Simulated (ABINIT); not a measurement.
# GaAs (P6_3mc) in ABINIT: equation of state

How stiff is GaAs in PBE, and what volume does it want? The cell is scaled to several volumes.

Everything below comes from runs of ABINIT 10.8.3 (patched build). Logs are shortened: lines on timing, memory, paths and dates and some standing lists are left out, and cuts for length are marked. The log counts tension as positive stress, the text compression.

## (1) Starting point

Symmetry: P6_3mc, No. 186, hexagonal system. The conventional cell has a = 3.994 Å, b = 3.994 Å, c = 6.586 Å, α = 90.00°, β = 90.00°, γ = 120.00°. As (site symmetry 3m) is surrounded by 4 Ga at 2.45 to 2.46 Å. Ga (site symmetry 3m) has 4 As at 2.45 to 2.46 Å as nearest neighbours.

Measurements of this composition are mostly on another form, of space group No. 216.

## (2) Equation of state, PBE

Input file run.abi:

```
# Datasets: one volume each
ndtset 7
getwfk -1
scalecart1 3*0.9795861087
scalecart2 3*0.9864848297
scalecart3 3*0.9932883884
scalecart4 3*1.0000000000
scalecart5 3*1.0066227096
scalecart6 3*1.0131594038
scalecart7 3*1.0196128224

# Pseudopotentials
pp_dirpath "./"
pseudos "As.GGA_PBE-JTH.xml, Ga.GGA_PBE-JTH.xml"

# Structure
acell 3*1.0
rprim
     7.5467921916     0.0000000000     0.0000000000
    -3.7733960958     6.5357137549     0.0000000000
     0.0000000000     0.0000000000    12.4459425960
ntypat 2
znucl 33 31
natom 4
typat 1 1 2 2
xred
     0.6666666667     0.3333333333     0.8740159000
     0.3333333333     0.6666666667     0.3740159000
     0.6666666667     0.3333333333     0.4999841000
     0.3333333333     0.6666666667     0.9999841000

# Plane-wave basis
ecut 17.0
pawecutdg 34.0

# k points
kptopt 1
ngkpt 8 8 4
nshiftk 1
shiftk 0.0 0.0 0.0

# Exchange and correlation
ixc 11

# Bands and occupations
nband 34
occopt 3
tsmear 0.00183747

# SCF cycle
nstep 100
tolvrs 1.0e-9

# Output
iomode 3
prtwf 1
prtden 0
prteig 0
prtebands 0
```

Potentials or basis: JTH PAW PBE v2.0.

Run with:

```
> abinit run.abi > log 2>&1
```

run.abo:

```text
.Version 10.8.3 of ABINIT
 DATASET    1 : space group P6_3 m c (#186); Bravais hP (primitive hexag.)
================================================================================
 Values of the parameters that define the memory need for DATASET  1.
     intxc =       0    ionmov =       0      iscf =      17    lmnmax =      18
     lnmax =       6     mgfft =      48  mpssoang =       3    mqgrid =    3201
     natom =       4  nloc_mem =       2    nspden =       1   nspinor =       1
    nsppol =       1      nsym =      12    n1xccc =       1    ntypat =       2
    occopt =       3   xclevel =       2
       mpw =        1942          nfft =       43200          nkpt =          30
 PAW method is used; the additional fine FFT grid is defined by:
   mgfftf=        72    nfftf =    115200
================================================================================
================================================================================
[... 71 lines left out ...]
 DATASET    7 : space group P6_3 m c (#186); Bravais hP (primitive hexag.)
================================================================================
 Values of the parameters that define the memory need for DATASET  7.
     intxc =       0    ionmov =       0      iscf =      17    lmnmax =      18
     lnmax =       6     mgfft =      48  mpssoang =       3    mqgrid =    3331
     natom =       4  nloc_mem =       2    nspden =       1   nspinor =       1
    nsppol =       1      nsym =      12    n1xccc =       1    ntypat =       2
    occopt =       3   xclevel =       2
       mpw =        2192          nfft =       43200          nkpt =          30
 PAW method is used; the additional fine FFT grid is defined by:
   mgfftf=        72    nfftf =    145800
================================================================================
================================================================================

--------------------------------------------------------------------------------
------------- Echo of variables that govern the present computation ------------
--------------------------------------------------------------------------------
 -outvars: echo values of preprocessed input variables --------
            acell      1.0000000000E+00  1.0000000000E+00  1.0000000000E+00 Bohr
              amu      7.49215900E+01  6.97230000E+01
             ecut      1.70000000E+01 Hartree
           getwfk          -1
              ixc          11
           jdtset        1    2    3    4    5    6    7
         kptrlatt        8    0    0      0    8    0      0    0    4
          kptrlen1     4.87674899E+01
          kptrlen2     4.91109342E+01
          kptrlen3     4.94496411E+01
          kptrlen4     4.97837704E+01
          kptrlen5     5.01134738E+01
          kptrlen6     5.04388951E+01
          kptrlen7     5.07601706E+01
            natom           4
            nband          34
           ndtset           7
[... 98 lines left out ...]
                       3.8474030433E+00  2.2212991827E+00  6.3448195572E+00
                       1.1979362748E-16  4.4425983654E+00  1.2689840886E+01
             xred      6.6666666667E-01  3.3333333333E-01  8.7401590000E-01
                       3.3333333333E-01  6.6666666667E-01  3.7401590000E-01
                       6.6666666667E-01  3.3333333333E-01  4.9998410000E-01
                       3.3333333333E-01  6.6666666667E-01  9.9998410000E-01
            znucl       33.00000   31.00000

================================================================================

 chkinp: Checking input parameters for consistency, jdtset=   1.

 chkinp: Checking input parameters for consistency, jdtset=   2.
[... 52 lines left out ...]
- pspini: atom type   2  psp file is ./Ga.GGA_PBE-JTH.xml
 Pseudopotential format is: paw10
 basis_size (lnmax)=  6 (lmn_size= 18), orbitals=   0   0   1   1   2   2
 Spheres core radius: rc_sph= 2.10359248
 Shapefunction is BESSEL type: shapef(r,l)=aa(1,l)*jl(q(1,l)*r)+aa(2,l)*jl(q(2,l)*r)
 Radius for shape functions =  1.80829011
 Compensation charge density is not taken into account in XC energy/potential

   5.26994327E+03                                ecore*ucvol(ha*bohr**3)
--------------------------------------------------------------------------------

[... 1504 lines left out ...]
-Cartesian components of stress tensor (GPa)         [Pressure= -1.0170E+00 GPa]
- sigma(1 1)=  9.84015489E-01  sigma(3 2)=  0.00000000E+00
- sigma(2 2)=  9.84015501E-01  sigma(3 1)=  0.00000000E+00
- sigma(3 3)=  1.08298930E+00  sigma(2 1)=  0.00000000E+00

== END DATASET(S) ==============================================================
================================================================================

 -outvars: echo values of variables after computation  --------
            acell      1.0000000000E+00  1.0000000000E+00  1.0000000000E+00 Bohr
           etotal1    -3.8593554580E+02
           etotal2    -3.8593849098E+02
           etotal3    -3.8594066832E+02
           etotal4    -3.8594216164E+02
           etotal5    -3.8594304543E+02
           etotal6    -3.8594339429E+02
           etotal7    -3.8594324165E+02
            fcart1    -4.3707440224E-28 -8.4115007931E-29 -7.2687246311E-04
                       7.2845733707E-28  5.8880505552E-28 -7.2687246311E-04
                      -4.3707440224E-28 -8.4115007931E-29  7.2687246311E-04
                       1.4569146741E-28 -4.2057503965E-28  7.2687246311E-04
            fcart2    -0.0000000000E+00 -0.0000000000E+00 -5.8632440728E-04
                      -0.0000000000E+00 -0.0000000000E+00 -5.8632440728E-04
                      -1.1573809011E-27 -6.6821417479E-28  5.8632440728E-04
                       1.1573809011E-27  6.6821417479E-28  5.8632440728E-04
            fcart3    -1.1494533857E-27 -6.6363722169E-28 -4.6096616634E-04
                       1.1494533857E-27  6.6363722169E-28 -4.6096616634E-04
[... 66 lines left out ...]
                       1.0939783137E-16  2.3057005158E+00  2.4633095545E+00
                       1.9967952203E+00  1.1528502579E+00  3.2929498736E+00
                       1.0939783137E-16  2.3057005158E+00  6.5860044664E+00
           xangst5     2.0100194151E+00  1.1604852504E+00  5.7944868754E+00
                      -1.9741509732E-17  2.3209705008E+00  2.4796233384E+00
                       2.0100194151E+00  1.1604852504E+00  3.3147581244E+00
                      -1.9741509732E-17  2.3209705008E+00  6.6296216614E+00
           xangst6     2.0230718549E+00  1.1680210800E+00  5.8321144675E+00
                      -1.7326323212E-17  2.3360421600E+00  2.4957252396E+00
                       2.0230718549E+00  1.1680210800E+00  3.3362831307E+00
                      -1.7326323212E-17  2.3360421600E+00  6.6726723586E+00
           xangst7     2.0359580103E+00  1.1754609053E+00  5.8692626950E+00
                       6.3392057628E-17  2.3509218105E+00  2.5116220073E+00
                       2.0359580103E+00  1.1754609053E+00  3.3575339147E+00
                       6.3392057628E-17  2.3509218105E+00  6.7151746023E+00
             xred      6.6666666667E-01  3.3333333333E-01  8.7401590000E-01
                       3.3333333333E-01  6.6666666667E-01  3.7401590000E-01
                       6.6666666667E-01  3.3333333333E-01  4.9998410000E-01
                       3.3333333333E-01  6.6666666667E-01  9.9998410000E-01
 Calculation completed.
```

Run time: 8.3 min. Hardware: 1 thread of Arm Neoverse V1, shared host; peak memory 0.2 GiB.

Results:

* Equilibrium volume: 23.74 Å³/atom
* Bulk modulus at fixed shape and positions: 60 GPa
* Pressure derivative of the bulk modulus: 4.9 (rough: it moves with the points fitted)

Energy against volume, from the lowest point:
| volume (Å³/atom) | energy (meV/atom) |
| --- | --- |
| 21.377 | 53.39 |
| 21.832 | 33.36 |
| 22.287 | 18.54 |
| 22.742 | 8.39 |
| 23.197 | 2.37 |
| 23.652 | 0.00 |
| 24.106 | 1.04 |

Caveat: pressures at fixed basis lie under the slope of the energies; the cell was scaled at fixed shape and fractional positions, which overstates the stiffness of a crystal with free parameters, most of all of layers and chains.
